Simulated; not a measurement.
# Ni3Sn: one candidate structure, part 3 of 3

Where does Ni3Sn go from the start given, structure reported for this formula (Fm-3m, No. 225)?

DFT r2SCAN, scalar-relativistic, plane waves, PAW.

## (4) Full relaxation

input.yaml

```yaml
crystal:
  lattice:
    - [0.0, 2.934664937, 2.934664937]
    - [2.934664937, 0.0, 2.934664937]
    - [2.934664937, 2.934664937, 0.0]
  atoms:
    - { symbol: Ni, position: [0.5, 0.5, 0.5] }
    - { symbol: Ni, position: [0.25, 0.25, 0.25] }
    - { symbol: Ni, position: [0.75, 0.75, 0.75] }
    - { symbol: Sn, position: [0.0, 0.0, 0.0] }
basis:
  ecutwfc: 500
kpoints:
  mp_grid: { grid: [14, 14, 14] }
hamiltonian:
  xc: r2scan
scf:
  occupations: { method: gaussian, width: 0.1 }
output:
  forces: true
  stress: true
  eigenvalues: true
  write_density: true
  write_potential: true
  elf: true
  volumetric_format: npy
relax:
  adjacent_minimum: "off"
  f_tol: 0.01
  max_steps: 80
  cell: { stress_tol: 0.05 }
```

Launch:

```bash
$ dft run input.yaml --threads 1 --pin off --max-ram 2560MiB --backend cpu --events-out ev --progress --plain --runs-dir out
```

Output:

```text
Warning: RAYON_NUM_THREADS=1 ignored (pool sized by the plan → 1); use --threads N
Engine: dft, aarch64-unknown-linux-gnu
Pseudopotentials: kind: paw
Pseudopotential: Ni, paw, valence charge 18, recommended cutoff 500 eV (meta_gga), Ni.paw
Pseudopotential: Sn, paw, valence charge 14, recommended cutoff 500 eV (meta_gga), Sn.paw
Functional definition: r2SCAN
  parameter k0 = 0.174
  parameter k1 = 0.065
  parameter a1 = 4.9479
  exchange = r2scan_x(k0 = k0, k1 = k1, a1 = a1)
  correlation = r2scan_c
Crystal: 4 atoms, lattice volume = 50.548 Å³
Basis set: ecut = 500 eV, 1243 PW (Γ), exchange–correlation on 128×128×128 points (64 copies of the dense FFT grid, shifted against one another)
Bands: 41, of which v1, the nominal top of the filled ones, is band 34 counted from 1 (33 counted from 0)
Symmetry: 48 space group operations
Space group: Fm-3m (ITA 225), of the structure as read, at distance tolerance 3.7e-5 Å
k-points: 104 of 2744
Non-local potential: Ni, projectors of the file, l = 0: 3, l = 1: 2, l = 2: 3, l = 3: 1
Non-local potential: Sn, projectors of the file, l = 0: 2, l = 1: 2, l = 2: 2, l = 3: 2
PAW form: soft (Blöchl's): semilocal exchange-correlation on the pseudo side does not see the compensation charge
PAW frozen core: Ni, regenerated for the run's functional (the file was generated under x = pbe(κ = 0.804, μ = 0.2195149727645171), c = pbe(β = 0.06672455060314922))
PAW frozen core: Sn, regenerated for the run's functional (the file was generated under x = pbe(κ = 0.804, μ = 0.2195149727645171), c = pbe(β = 0.06672455060314922))
PAW one-centre angular grid: Ni, 590 points (default); XC on 160 Gauss nodes
PAW one-centre angular grid: Sn, 590 points (default); XC on 249 of its mesh's 2787 points in the sphere
Initial density: superposition of atomic densities (neutral atoms: chi_scale 0, normalization atom), corrected by the library's trained network
Initial wavefunctions: pseudopotential atomic-orbital guess
Functional: x = r2scan, c = r2scan; τ floored in thin density (d = 2e-4 eV/Å³)
SCF iter   1: F=—  HF=-23574.644023 eV  |F-HF|=—  |Δ(HF+E_count)|=         —  Δρ=2.32e-2  dr2=1.89e-1  dr2_τ=1.31e-1  ethr=1.77e-3  ⟨swp⟩=5.7  Hψ=16098  notcnv=0  defer=19
preconditioner: auto → Kerker (q_TF=auto, 2.867 Å⁻¹)  [metal: Δε(μ)=0.029 eV  Ē_g=12.519 eV  σ=0.100 eV  W_gap=0.16  n_scr=14 (ndim 8)  ℏωp=34.6 eV  f_vac=0.000  D(μ)=2.68/eV (n_scr^D=26)]
SCF iter   2: F=—  HF=-23574.838257 eV  |F-HF|=—  |Δ(HF+E_count)|=   1.94e-1  Δρ=1.15e-2  dr2=4.43e-2  dr2_τ=1.83e-3  ethr=2.78e-4  ⟨swp⟩=2.4  Hψ=8919  notcnv=0  defer=181
SCF iter   3: F=—  HF=-23574.844743 eV  |F-HF|=—  |Δ(HF+E_count)|=   6.49e-3  Δρ=2.35e-2  dr2=2.18e-1  dr2_τ=8.82e-4  ethr=6.51e-5  ⟨swp⟩=2.1  Hψ=7433  notcnv=0  defer=181  recentre
SCF iter   4: F=—  HF=-23574.831526 eV  |F-HF|=—  |Δ(HF+E_count)|=   1.32e-2  Δρ=6.79e-3  dr2=1.78e-2  dr2_τ=7.30e-5  ethr=6.51e-5  ⟨swp⟩=2.0  Hψ=6338  notcnv=0  defer=179
SCF iter   5: F=—  HF=-23574.828969 eV  |F-HF|=—  |Δ(HF+E_count)|=   2.56e-3  Δρ=2.64e-3  dr2=1.32e-3  dr2_τ=8.66e-6  ethr=2.61e-5  ⟨swp⟩=1.5  Hψ=4732  notcnv=0  defer=179
SCF iter   6: F=—  HF=-23574.829963 eV  |F-HF|=—  |Δ(HF+E_count)|=   9.95e-4  Δρ=1.94e-3  dr2=1.27e-3  dr2_τ=4.28e-6  ethr=1.95e-6  ⟨swp⟩=2.0  Hψ=7859  notcnv=0  defer=179
SCF iter   7: F=—  HF=-23574.829835 eV  |F-HF|=—  |Δ(HF+E_count)|=   1.28e-4  Δρ=9.49e-4  dr2=2.95e-4  dr2_τ=3.51e-6  ethr=1.87e-6  ⟨swp⟩=1.0  Hψ=4087  notcnv=0  defer=179
SCF iter   8: F=—  HF=-23574.829808 eV  |F-HF|=—  |Δ(HF+E_count)|=   2.78e-5  Δρ=3.45e-4  dr2=3.58e-5  dr2_τ=3.42e-7  ethr=4.34e-7  ⟨swp⟩=1.4  Hψ=4157  notcnv=0  defer=179
SCF iter   9: F=—  HF=-23574.829801 eV  |F-HF|=—  |Δ(HF+E_count)|=   6.36e-6  Δρ=1.06e-4  dr2=3.24e-6  dr2_τ=2.49e-8  ethr=5.26e-8  ⟨swp⟩=2.2  Hψ=5616  notcnv=0  defer=179
SCF iter  10: F=—  HF=-23574.829801 eV  |F-HF|=—  |Δ(HF+E_count)|=   2.95e-7  Δρ=3.19e-5  dr2=3.92e-7  dr2_τ=1.30e-9  ethr=4.76e-9  ⟨swp⟩=2.2  Hψ=6905  notcnv=0  defer=179
SCF iter  11: F=—  HF=-23574.829801 eV  |F-HF|=—  |Δ(HF+E_count)|=   1.97e-8  Δρ=2.08e-5  dr2=1.71e-7  dr2_τ=7.03e-10  ethr=1.47e-10  ⟨swp⟩=14.0  Hψ=35239  notcnv=0
SCF iter  12: F=-23574.829801 eV  HF=-23574.829801 eV  |F-HF|=6.10e-8  |Δ(HF+E_count)|=   4.81e-9  Δρ=1.25e-5  dr2=6.20e-8  dr2_τ=2.51e-10  ethr=1.47e-10  ⟨swp⟩=7.4  Hψ=25302  notcnv=0
SCF 1 converged in 12 iterations: F = -23574.829801 eV  dr2 = 6.20e-8
relax step   1: F+E_penalty+E_count = -23574.82980088 eV  Δ(F+E_penalty+E_count) = +0.000e0 eV  max|allowed force component| = 3.238e-17 eV/Å  Δτ_max = 0.0000 Å  P = -0.463 GPa  Ω = 50.548 Å³  (12 SCF iters, dr2 threshold 1.00e-7 eV, accepted)
Crystal: 4 atoms, lattice volume = 50.438 Å³
Initial density: handed on by an earlier stage of this run
Initial wavefunctions: those handed on with the density
iter 1 solved again at ethr=2.96e-8 eV; its pass at ethr=3.10e-3 eV (dr2=2.02e-5 eV) is discarded
SCF iter   1: F=—  HF=-23574.829806 eV  |F-HF|=—  |Δ(HF+E_count)|=         —  Δρ=2.67e-4  dr2=2.38e-5  dr2_τ=1.49e-4  ethr=2.96e-8  ⟨swp⟩=3.0  Hψ=19471  notcnv=0
preconditioner: auto → Kerker (q_TF=auto, 2.868 Å⁻¹)  [metal: Δε(μ)=0.023 eV  Ē_g=12.501 eV  σ=0.100 eV  W_gap=0.13  n_scr=14 (ndim 8)  ℏωp=34.7 eV  f_vac=0.000  D(μ)=2.78/eV (n_scr^D=26)]
SCF iter   2: F=—  HF=-23574.830093 eV  |F-HF|=—  |Δ(HF+E_count)|=   2.87e-4  Δρ=4.51e-4  dr2=7.93e-5  dr2_τ=2.64e-7  ethr=2.96e-8  ⟨swp⟩=2.0  Hψ=7814  notcnv=0  recentre
SCF iter   3: F=—  HF=-23574.830085 eV  |F-HF|=—  |Δ(HF+E_count)|=   7.35e-6  Δρ=1.77e-4  dr2=1.62e-5  dr2_τ=3.52e-8  ethr=2.96e-8  ⟨swp⟩=2.0  Hψ=5551  notcnv=0
SCF iter   4: F=—  HF=-23574.830085 eV  |F-HF|=—  |Δ(HF+E_count)|=   1.12e-7  Δρ=3.11e-4  dr2=3.99e-5  dr2_τ=1.53e-7  ethr=2.39e-8  ⟨swp⟩=2.0  Hψ=5655  notcnv=0  recentre
SCF iter   5: F=—  HF=-23574.830083 eV  |F-HF|=—  |Δ(HF+E_count)|=   2.45e-6  Δρ=1.05e-4  dr2=2.94e-6  dr2_τ=1.19e-8  ethr=2.39e-8  ⟨swp⟩=2.0  Hψ=4859  notcnv=0
SCF iter   6: F=—  HF=-23574.830083 eV  |F-HF|=—  |Δ(HF+E_count)|=   2.99e-7  Δρ=8.08e-5  dr2=1.79e-6  dr2_τ=6.43e-9  ethr=4.32e-9  ⟨swp⟩=1.1  Hψ=4502  notcnv=0
SCF iter   7: F=—  HF=-23574.830082 eV  |F-HF|=—  |Δ(HF+E_count)|=   1.22e-7  Δρ=4.54e-5  dr2=6.07e-7  dr2_τ=2.09e-9  ethr=2.63e-9  ⟨swp⟩=1.0  Hψ=4264  notcnv=0
SCF iter   8: F=-23574.830082 eV  HF=-23574.830082 eV  |F-HF|=1.16e-7  |Δ(HF+E_count)|=   5.77e-8  Δρ=2.20e-5  dr2=1.48e-7  dr2_τ=5.64e-10  ethr=5.88e-10  ⟨swp⟩=8.2  Hψ=29428  notcnv=0
SCF 2 converged in 8 iterations: F = -23574.830082 eV  dr2 = 1.48e-7
relax step   2: F+E_penalty+E_count = -23574.83008224 eV  Δ(F+E_penalty+E_count) = -2.814e-4 eV  max|allowed force component| = 1.769e-16 eV/Å  Δτ_max = 0.0000 Å  P = -0.064 GPa  Ω = 50.438 Å³  energy of the carried Pulay correction = +1.005e-4 eV  (8 SCF iters, dr2 threshold 4.00e-7 eV, accepted)
Crystal: 4 atoms, lattice volume = 50.420 Å³
iter 1 solved again at ethr=1.52e-9 eV; its pass at ethr=3.10e-3 eV (dr2=1.04e-6 eV) is discarded
SCF iter   1: F=—  HF=-23574.830095 eV  |F-HF|=—  |Δ(HF+E_count)|=         —  Δρ=6.19e-5  dr2=1.14e-6  dr2_τ=3.75e-6  ethr=1.52e-9  ⟨swp⟩=2.3  Hψ=17733  notcnv=0
preconditioner: auto → Kerker (q_TF=auto, 2.868 Å⁻¹)  [metal: Δε(μ)=0.023 eV  Ē_g=12.504 eV  σ=0.100 eV  W_gap=0.13  n_scr=14 (ndim 8)  ℏωp=34.7 eV  f_vac=0.000  D(μ)=2.78/eV (n_scr^D=26)]
SCF iter   2: F=—  HF=-23574.830102 eV  |F-HF|=—  |Δ(HF+E_count)|=   7.12e-6  Δρ=8.04e-5  dr2=2.42e-6  dr2_τ=1.23e-8  ethr=1.52e-9  ⟨swp⟩=2.0  Hψ=7808  notcnv=0
SCF iter   3: F=—  HF=-23574.830102 eV  |F-HF|=—  |Δ(HF+E_count)|=   2.70e-7  Δρ=2.89e-5  dr2=4.28e-7  dr2_τ=1.41e-9  ethr=1.52e-9  ⟨swp⟩=2.0  Hψ=5541  notcnv=0
SCF iter   4: F=—  HF=-23574.830102 eV  |F-HF|=—  |Δ(HF+E_count)|=   1.40e-8  Δρ=3.64e-5  dr2=6.18e-7  dr2_τ=2.00e-9  ethr=6.30e-10  ⟨swp⟩=2.0  Hψ=5330  notcnv=0
SCF iter   5: F=—  HF=-23574.830102 eV  |F-HF|=—  |Δ(HF+E_count)|=   4.38e-8  Δρ=1.39e-5  dr2=7.80e-8  dr2_τ=3.79e-10  ethr=6.30e-10  ⟨swp⟩=1.0  Hψ=4266  notcnv=0
SCF iter   6: F=—  HF=-23574.830102 eV  |F-HF|=—  |Δ(HF+E_count)|=   1.11e-8  Δρ=1.08e-5  dr2=3.23e-8  dr2_τ=1.17e-10  ethr=1.15e-10  ⟨swp⟩=1.4  Hψ=4305  notcnv=0
SCF iter   7: F=-23574.830102 eV  HF=-23574.830102 eV  |F-HF|=7.95e-9  |Δ(HF+E_count)|=   2.47e-9  Δρ=5.86e-6  dr2=1.02e-8  dr2_τ=3.93e-11  ethr=1.51e-11  ⟨swp⟩=6.4  Hψ=27156  notcnv=0
SCF 3 converged in 7 iterations: F = -23574.830102 eV  dr2 = 1.02e-8
relax step   3: F+E_penalty+E_count = -23574.83010171 eV  Δ(F+E_penalty+E_count) = -1.947e-5 eV  max|allowed force component| = 1.457e-16 eV/Å  Δτ_max = 0.0000 Å  P = +0.002 GPa  Ω = 50.420 Å³  energy of the carried Pulay correction = +1.166e-4 eV  (7 SCF iters, dr2 threshold 1.02e-8 eV, accepted)
Initial wavefunctions: pseudopotential atomic-orbital guess (no wavefunctions were taken with the density)
iter 1 solved again at ethr=3.90e-8 eV; its pass at ethr=3.10e-3 eV (dr2=2.65e-5 eV) is discarded
SCF iter   1: F=—  HF=-23574.829984 eV  |F-HF|=—  |Δ(HF+E_count)|=         —  Δρ=1.18e-5  dr2=3.21e-8  dr2_τ=1.14e-8  ethr=3.90e-8  ⟨swp⟩=4.0  Hψ=30214  notcnv=0
SCF iter   2: F=—  HF=-23574.829983 eV  |F-HF|=—  |Δ(HF+E_count)|=   1.42e-6  Δρ=1.39e-5  dr2=5.77e-8  dr2_τ=1.43e-9  ethr=4.73e-11  ⟨swp⟩=2.5  Hψ=8019  notcnv=0
SCF iter   3: F=—  HF=-23574.829983 eV  |F-HF|=—  |Δ(HF+E_count)|=   3.07e-9  Δρ=1.67e-5  dr2=9.72e-8  dr2_τ=8.91e-10  ethr=4.73e-11  ⟨swp⟩=2.0  Hψ=7603  notcnv=0
SCF iter   4: F=—  HF=-23574.829983 eV  |F-HF|=—  |Δ(HF+E_count)|=   1.48e-9  Δρ=1.86e-5  dr2=1.28e-7  dr2_τ=5.57e-10  ethr=4.73e-11  ⟨swp⟩=2.0  Hψ=6871  notcnv=0
SCF iter   5: F=—  HF=-23574.829983 eV  |F-HF|=—  |Δ(HF+E_count)|=   7.77e-9  Δρ=4.46e-6  dr2=6.42e-9  dr2_τ=3.36e-11  ethr=4.73e-11  ⟨swp⟩=2.3  Hψ=5187  notcnv=0
SCF iter   6: F=—  HF=-23574.829983 eV  |F-HF|=—  |Δ(HF+E_count)|=  5.17e-10  Δρ=5.74e-7  dr2=1.05e-10  dr2_τ=2.83e-12  ethr=9.44e-12  ⟨swp⟩=2.0  Hψ=5144  notcnv=0
SCF iter   7: F=-23574.829983 eV  HF=-23574.829983 eV  |F-HF|=2.18e-11  |Δ(HF+E_count)|=  5.09e-11  Δρ=2.20e-7  dr2=2.12e-11  dr2_τ=2.28e-13  ethr=1.00e-12  ⟨swp⟩=6.3  Hψ=22729  notcnv=0
SCF 4 converged in 7 iterations: F = -23574.829983 eV  dr2 = 2.12e-11
relax step   4: F+E_penalty+E_count = -23574.82998293 eV  Δ(F+E_penalty+E_count) = +1.188e-4 eV  max|allowed force component| = 1.712e-16 eV/Å  Δτ_max = 0.0000 Å  P = -0.000 GPa  Ω = 50.420 Å³  stress off target by 3.39e-4 GPa  SCF on the basis re-selected at this cell (its energy is not comparable with the rows above)  (7 SCF iters)
basis re-selected at this cell: Δ(F+E_penalty+E_count) = +1.188e-4 eV, ΔP = -0.002 GPa vs the last step (what re-selecting the basis moved, of the pressure what is left beyond the Pulay correction that the steps carried, after the strain that the cell walked since its last selection, with what the two solves' SCF thresholds leave and, on support functions, any second-order correction that the steps lacked; it is no measure of the basis error at this ecutwfc). This SCF's stress stands 3.39e-4 GPa from its target on what of the cell is left free (relax.cell.stress_tol is 5.00e-2 GPa) and its largest allowed force component is 1.71e-16 eV/Å (relax.f_tol is 1.00e-2 eV/Å): within both
SCF converged after 7 iterations
Free energy (F): -23574.829983 eV
Harris-Foulkes:  -23574.829983 eV  (|F-HF|=2.18e-11)
Internal energy: -23574.816097 eV  (E = F + TS)
E sigma→0 (E₀):  -23574.823040 eV
Entropy (-TS):   -0.013886 eV (-3.472 meV/atom)
Fermi energy:    17.871976 eV
--- Per-component energies (eV) ---
  E_band       = -910.704888
  E_kinetic    = 1045.412875
  E_local      = -11483.253309  (includes V_loc(G=0)·N_el)
  E_nonlocal   = 1908.733888
  E_hartree    = 5064.206337
  E_xc         = -610.103227
  E_vxc        = -454.559360  (∫ρ·V_xc dr)
  E_paw        = -9115.395846  (= ΣΔE_a)
  E_vpaw       = -2087.988491  (= ΣTr[D̂ρ^β])
  E_aug_tail   = 0.000696  (compensation charges beyond the density's cutoff)
  E_vtau       = 32.536257  (kinetic-family band-sum trace: ∫τ·v_τ [+ j·A + Jᵃ·Aᵃ] dr)
  E_ewald      = -10384.252625
  E_core_change = -0.164886  (= ΣΔE_core)
  E_smearing   = -0.013886  (= −TS)
  E_closure    = 0.000000  (closes the sum)
  Σ components = -23574.829983   (vs F -23574.829983, Δ=0.00e0)
--- Forces (eV/Å), atoms counted from 1 ---
  atom   1  Ni     0.00000000     0.00000000     0.00000000
  atom   2  Ni    -0.00000000    -0.00000000    -0.00000000
  atom   3  Ni     0.00000000     0.00000000     0.00000000
  atom   4  Sn    -0.00000000     0.00000000    -0.00000000
  max |Σ_I F_I| component: 3.70e-17 eV/Å
--- Stress (GPa, compression-positive) ---
       -0.000339       0.000000       0.000000
        0.000000      -0.000339       0.000000
        0.000000       0.000000      -0.000339
  P = ⅓ Tr σ = -0.0003 GPa (-0.003 kbar)
--- Band table (eV; the first three rows and the last of 104) ---
  k-point 0: bands = ["-88.6768", "-88.6728", "-88.4160", "-47.6314", "-47.6314", "-47.6314", "-47.6203", "-47.6203", "-47.6203", "-47.3529", "-47.3529", "-47.3529", "-4.2070", "-4.2070", "-4.2070", "-4.1388", "-4.1388", "5.9746", "14.0791", "14.0791", "14.0791", "14.5818", "14.5818", "15.6367", "15.6367", "15.6367", "16.9539", "16.9539", "16.9539", "17.1278", "17.1278", "17.1716", "17.1716", "22.1189", "22.2446", "22.2446", "22.2446", "23.2855", "23.2855", "23.2855", "25.1645"]
  k-point 1: bands = ["-88.6767", "-88.6728", "-88.4160", "-47.6318", "-47.6314", "-47.6314", "-47.6205", "-47.6205", "-47.6199", "-47.3531", "-47.3528", "-47.3528", "-4.2071", "-4.2063", "-4.2063", "-4.1384", "-4.1384", "6.0457", "13.9948", "14.0601", "14.0601", "14.6322", "14.6322", "15.6240", "15.6249", "15.6249", "16.8615", "16.8942", "16.8942", "17.1579", "17.1579", "17.1665", "17.1665", "21.2066", "22.0584", "22.0584", "22.4529", "23.4649", "23.4649", "23.6074", "25.1363"]
  k-point 2: bands = ["-88.6765", "-88.6730", "-88.4161", "-47.6326", "-47.6313", "-47.6313", "-47.6208", "-47.6208", "-47.6190", "-47.3534", "-47.3526", "-47.3526", "-4.2072", "-4.2043", "-4.2043", "-4.1375", "-4.1375", "6.2575", "13.7307", "14.0235", "14.0235", "14.7579", "14.7579", "15.5666", "15.5937", "15.5937", "16.6355", "16.7701", "16.7701", "17.1438", "17.1438", "17.2052", "17.2052", "20.1501", "21.7462", "21.7462", "22.2633", "23.5772", "23.5772", "24.1612", "25.2777"]
  k-point 103: bands = ["-88.6746", "-88.6743", "-88.4166", "-47.6428", "-47.6338", "-47.6311", "-47.6249", "-47.6131", "-47.6128", "-47.3547", "-47.3526", "-47.3494", "-4.2089", "-4.1974", "-4.1772", "-4.1450", "-4.1231", "9.3644", "12.0187", "12.5880", "13.2997", "14.8300", "15.2759", "15.3312", "15.5372", "15.8513", "15.9325", "16.2085", "16.5054", "16.9400", "17.0730", "17.1070", "17.2123", "17.4306", "17.4631", "17.5417", "23.4972", "24.2477", "25.2143", "25.8750", "31.1114"]
--- Relaxed structure (3 steps of the walk, 3 accepted, 1 SCFs on fresh bases) ---
  F+E_penalty+E_count = -23574.82998293 eV   max|allowed force component| = 1.712e-16 eV/Å   (the final SCF, on the basis selected at the relaxed cell)
  cell:  # Å, volume = 50.4204 Å³
    - [-2.1814561515834243e-34, 2.932189482337295, 2.932189482337295]
    - [2.932189482337295, 2.97760803172336e-34, 2.932189482337295]
    - [2.932189482337295, 2.932189482337295, 1.9107645123358472e-35]
  atoms:
    - { symbol: Ni, position: [0.5, 0.5, 0.5] }
    - { symbol: Ni, position: [0.25, 0.25, 0.25] }
    - { symbol: Ni, position: [0.7499999999999999, 0.7499999999999999, 0.7499999999999999] }
    - { symbol: Sn, position: [-1.899164186830893e-35, 1.9418900403029042e-35, -2.777180475680682e-37] }
```

Wall time 2.6 min (1 thread of an Arm CPU, shared host); peak memory 0.64 GiB.

Step by step:

```csv
step,energy from step 1 (eV/cell),largest force component (eV/Å),pressure (GPa),volume (Å³)
1,0.0000,0.0000,-0.46,50.55
2,-0.0003,0.0000,-0.06,50.44
3,-0.0003,0.0000,0.00,50.42
4,-0.0002,0.0000,0.00,50.42
```

Step 1 is the start. Step 4 repeats the geometry before it on a plane-wave basis chosen anew for that cell, so its energy need not be comparable with the rows above.

Lengths and angles in the start's conventional setting:

|  | before | after | change |
| --- | --- | --- | --- |
| a (Å) | 5.869 | 5.864 | -0.1 % |
| b (Å) | 5.869 | 5.864 | -0.1 % |
| c (Å) | 5.869 | 5.864 | -0.1 % |
| volume (Å³/atom) | 12.64 | 12.61 | -0.3 % |
| shortest distance (Å) | 2.541 | 2.539 | -0.1 % |
| space group (0.01 Å) | Fm-3m | Fm-3m | same |

The run keeps the 48 symmetry operations of the start, so it could not have lowered the symmetry.

Axes a, b and c in the maps are those of this run's conventional cell (a, b, c = 5.864, 5.864, 5.864 Å).

Density in a lattice plane of the grid's cell (edges 5.86 and 5.86 Å, at 0.000 of the third edge), which holds Ni and Sn.

Ten even steps from ' ' (0.20 e/Å³) to '@' (53.22 e/Å³):
```
::..                ..--++--..                ..
                                                
                                                
                                                
                                                
                                                
                                                
                                                
++--..                ..::..                ..--
@@**..              ..::--::..              ..**
++--..                ..::..                ..--
                                                
                                                
                                                
                                                
                                                
                                                
                                                
::..                ..--++--..                ..
--::..              ..**@@**..              ..::
```
Columns run along the first of these edges and rows up along the second, over one cell in 24 and 20 even steps from the bottom left corner. Atoms in the plane (fractional): Ni at (0.00, 0.50), Ni at (0.50, 1.00), Sn at (0.00, 0.00), Sn at (0.50, 0.50).

ELF in the same plane.

Ten even steps from '0' (0.00) to '9' (0.69):
```
001334432346764323443310
123345432234443223444332
333455443222222234455433
344554444332223344445544
444444344444444444344444
223344445544344554444332
222234455433333455443222
443223454332123344432234
764323443310001334432346
985322443200000234422358
764323443310001334432346
443223444332123345432234
222234455433333455443222
223344445544344554444332
444444344444444444344444
344554444332223344445544
333455443222222234455433
123344432234443223454332
001334432346764323443310
000234422358985322443200
```
Columns run along the first of these edges and rows up along the second, over one cell in 24 and 20 even steps from the bottom left corner. Atoms in the plane (fractional): Ni at (0.00, 0.50), Ni at (0.50, 1.00), Sn at (0.00, 0.00), Sn at (0.50, 0.50).

Both are smooth fields of the valence electrons: close to the nuclei they are not physical.

## (5) Results

The summary covers parts 1 to 3. Changes of volume or cell count from the first structure of part 1.

Formation energies count from the elements, computed with the same settings in runs not shown here.

```
                          quantity                                                                      value
               cell (conventional)  a = 5.864 Å, b = 5.864 Å, c = 5.864 Å, α = 90.00°, β = 90.00°, γ = 90.00°
                       space group                                                            Fm-3m (No. 225)
                            volume                                                              12.61 Å³/atom
                   gap on the mesh                                                               none (metal)
formation energy from the elements                                                             -0.078 eV/atom
```

In words: The space group stayed Fm-3m, and from the first guess the volume went from 13.37 to 12.61 Å³/atom. With -0.08 eV/atom it lies under the elements, which doesn't yet make it stable against other compounds of them. A spin-polarised run here lost its starting moments, which speaks against magnetism, though one start doesn't rule it out.
